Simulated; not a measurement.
A series in volume per atom on TiRh

Periodic Kohn-Sham DFT of a crystal at fixed atoms; pressure and stress are positive in compression; the energy is the free energy less that of spherical unpolarised free atoms; site moments are those in the method's own spheres, positive along +z. The results are calculated, by an electronic-structure code.

Cell of the first row (space group P4/mmm, No. 123):
```
cell vectors (Å)
   2.9275     0.0000     0.0000
   0.0000     2.9275     0.0000
   0.0000     0.0000     3.2822
atoms (fractions of the cell vectors)
Ti  0.50000  0.50000  0.50000
Rh  0.00000  0.00000  0.00000
```

Settings of every row: method all-electron LAPW; functional PBE; relativity scalar; k mesh 11x11x10; filling fermi-dirac; smearing width 0.05 eV; basis error target 1 meV/atom; nucleus gaussian.

Atom start moment: 0 on all atoms.

| row | volume per atom (Å³) | pressure (GPa) | energy less free atoms (eV/atom) |
| --- | --- | --- | --- |
| 1 | 14.065 | 14.018 | -7.6969 |
| 2 | 14.506 | 6.784 | -7.7253 |
| 3 | 14.955 | 0.525 | -7.7353 |
| 4 | 15.403 | ? | ? |
| 5 | 15.852 | -9.307 | -7.7092 |

Question: what pressure and energy less free atoms should row 4 give?

Worked fit of pressure. Take u = (V_r/V)^(2/3) − 1 with V_r = 14.73 Å³ an atom, which is twice the finite (Eulerian) strain; such expansions in the strain, on which the Birch-Murnaghan equation of state is built, carry the rest volume and the bulk modulus. The shown rows have u = 0.03128, 0.01027, -0.01006, -0.04776. Least squares give pressure = 3.5371 + 308.791 × u + 835.4 × u² GPa; a straight line predicts inner rows, each left out in turn, worse (root mean square 0.82 against 0.025 GPa). The rows lie off it by 0.005, -0.012, 0.010, -0.002 (root mean square 0.0083 GPa). The pressure vanishes at u = -0.0118, or V = 15 Å³ an atom, and there the bulk modulus at fixed shape and fractions is B = −V dP/dV = (2/3)(1 + u) dP/du = 190 GPa. Letting shape and atoms relax would as a rule lower it, by much in layered, chain or molecular crystals. The withheld row has u = -0.02934, so the fit gives 3.5371 + 308.791 × (-0.02934) + 835.4 × (-0.02934)² = -4.804 GPa.

The calculation gave -4.793 GPa. The fit lies 0.011 GPa (0.047 % of the column's range) below it; its largest miss of a shown row is 0.012 GPa.

Worked fit of energy less free atoms. Take u = (V_r/V)^(2/3) − 1 with V_r = 14.73 Å³ an atom, which is twice the finite (Eulerian) strain; such expansions in the strain, on which the Birch-Murnaghan equation of state is built, carry the rest volume and the bulk modulus. The shown rows have u = 0.03128, 0.01027, -0.01006, -0.04776. Least squares give energy less free atoms = −7.73247 + 0.4937 × u + 20.542 × u² eV/atom; a straight line predicts inner rows, each left out in turn, worse (root mean square 0.02 against 0.00014 eV/atom). The rows lie off it by 0.0000, -0.0001, 0.0001, 0.0000. Its lowest point lies at u = -0.0120, or V = 15 Å³ an atom, and the curvature there gives the bulk modulus at fixed shape and fractions, B = (4/9)(1 + u)² E″(u)/V = 190 GPa. Letting shape and atoms relax would as a rule lower it, by much in layered, chain or molecular crystals. The withheld row has u = -0.02934, so the fit gives −7.73247 + 0.4937 × (-0.02934) + 20.542 × (-0.02934)² = -7.7293 eV/atom.

The calculation gave -7.7291 eV/atom. The fit lies 0.0002 eV/atom (0.52 % of the column's range) below it; its largest miss of a shown row is 0.0001 eV/atom.

Timing: 5 timed runs behind this (inputs of 2 atoms) needed 21 to 27 s of wall time each (median 24 s), on one thread (processor not recorded). The program was a development build.
